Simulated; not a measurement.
**Fe2Si (P-3m1): zero-pressure volume and bulk modulus with r²SCAN + D3(BJ)-ATM**

The task here is to estimate one member of a computed series from the others.

Computed with an electronic-structure code (DFT r²SCAN + D3(BJ)-ATM, scalar-relativistic, plane waves, PAW, unless a step's input says otherwise).

1 further run of the same task is left out (set aside as unsound or not needed). Runs told in other sessions of the task aren't counted.

**The system as given**

Symmetry: P-3m1, No. 164, trigonal system. Conventional cell: a = 4.070 Å, b = 4.070 Å, c = 5.040 Å, α = 90.00°, β = 90.00°, γ = 120.00°. Fe (site symmetry -3m) is surrounded by 8 Fe at 2.52 Å and 6 Si at 2.82 Å. Fe (site symmetry -3m) has 8 Fe at 2.52 to 2.84 Å and 6 Si at 2.54 Å in its first shell of neighbours. Fe (site symmetry 3m) has 5 Si at 2.44 to 2.55 Å and 3 Fe at 2.52 Å in its first shell of neighbours. Si (site symmetry 3m) is surrounded by 11 Fe at 2.44 to 2.82 Å.

Coordinates:

```cif
data_structure
_symmetry_space_group_name_H-M 'P 1'
_symmetry_Int_Tables_number 1
_cell_length_a 4.0699
_cell_length_b 4.0699
_cell_length_c 5.0404
_cell_angle_alpha 90.000
_cell_angle_beta 90.000
_cell_angle_gamma 120.000
_cell_volume 72.30
loop_
_atom_site_label
_atom_site_type_symbol
_atom_site_fract_x
_atom_site_fract_y
_atom_site_fract_z
_atom_site_occupancy
Fe1 Fe 0.00000 0.00000 0.00000 1
Fe2 Fe 0.00000 0.00000 0.50000 1
Fe3 Fe 0.33333 0.66667 0.81731 1
Fe4 Fe 0.66667 0.33333 0.18269 1
Si1 Si 0.33333 0.66667 0.31081 1
Si2 Si 0.66667 0.33333 0.68919 1
```

At PBE, an earlier run found -19.29 GPa for this cell of 12.051 Å³/atom (6×6×6 mesh), a metal on this mesh, spin moments in the atoms' spheres Fe 2.72, 0.76, 0.98; Si -0.06 μB. The cell is stretched at this level.

The first run:

File input.yaml:

```yaml
crystal:
  lattice:
    - [4.0698740117, 0.0, 0.0]
    - [-2.0349370059, 3.5246142844, 0.0]
    - [0.0, 0.0, 5.0404273463]
  atoms:
    - { symbol: Fe, position: [0.0, 0.0, 0.0], spin: 3.0 }
    - { symbol: Fe, position: [0.0, 0.0, 0.5], spin: 0.84 }
    - { symbol: Fe, position: [0.3333333333, 0.6666666667, 0.817307867], spin: 1.07 }
    - { symbol: Fe, position: [0.6666666667, 0.3333333333, 0.182692133], spin: 1.07 }
    - { symbol: Si, position: [0.3333333333, 0.6666666667, 0.3108122012] }
    - { symbol: Si, position: [0.6666666667, 0.3333333333, 0.6891877988] }
basis:
  ecutwfc: 500
  ecutrho_ratio: 4
kpoints:
  mp_grid: { grid: [6, 6, 6] }
hamiltonian:
  xc: r2scan
  dispersion: d3bjatm
scf:
  occupations: { method: gaussian, width: 0.05 }
output:
  forces: true
  stress: true
  eigenvalues: true
  populations: true
magnetization:
  spin_polarized: true
relax:
  f_tol: 0.02
  max_steps: 40
  cell: { stress_tol: 0.2, fix: [volume] }
checkpoint:
  read: start.run
  write: ck
  compress: false
  write_wavefunctions: false
  write_every: 100000
```

start.run holds the state of a PBE run on this cell.

Launch:

```sh
$ dft run input.yaml --threads 4 --pin off --max-ram 8192MiB --backend cpu --events-out ev --progress --plain --runs-dir out
```

Steps of the session up to this table: At the given cell; Stepping to 10.993 Å³/atom; Stepping to 11.026 Å³/atom; Volume × 0.98 of the new zero; Volume × 1.02 of the new zero; Volume × 0.96 of the new zero; Volume × 1.04 of the new zero.

One of the session's tables, all rows but one given; the rest of the session is left out.

It belongs to the step «Energy and pressure against volume». 

```
volume (Å³/atom)  energy (meV/atom)  pressure (GPa)
          10.585               4.86            3.31
          10.806                  ?               ?
          11.026               0.00            0.05
          11.247               1.73           -2.19
          11.468               6.67           -5.22
```

Q: Estimate the row for volume (Å³/atom) = 10.806 from the others.

Worked estimate for «energy (meV/atom)». A straight line through the neighbours (10.585, 4.86) and (11.026, 0.00) gives 4.86 + (0.00 − 4.86) × (10.806 − 10.585) / (11.026 − 10.585) = 2.42; a parabola fitted to 3 rows on both sides gives 1.04.

As computed: energy (meV/atom): 1.52; pressure (GPa): 2.17. In «energy (meV/atom)» the line misses by +0.90 and the parabola by -0.48.

Time and hardware: 8 of the runs behind this (inputs of 6 atoms) took 44 to 86 s of wall time each (median 74 s), on 4 threads of Arm Neoverse V1. Of these: PBE fixed-volume relaxation, 44 s. The hosts were shared, and the program was a development build.
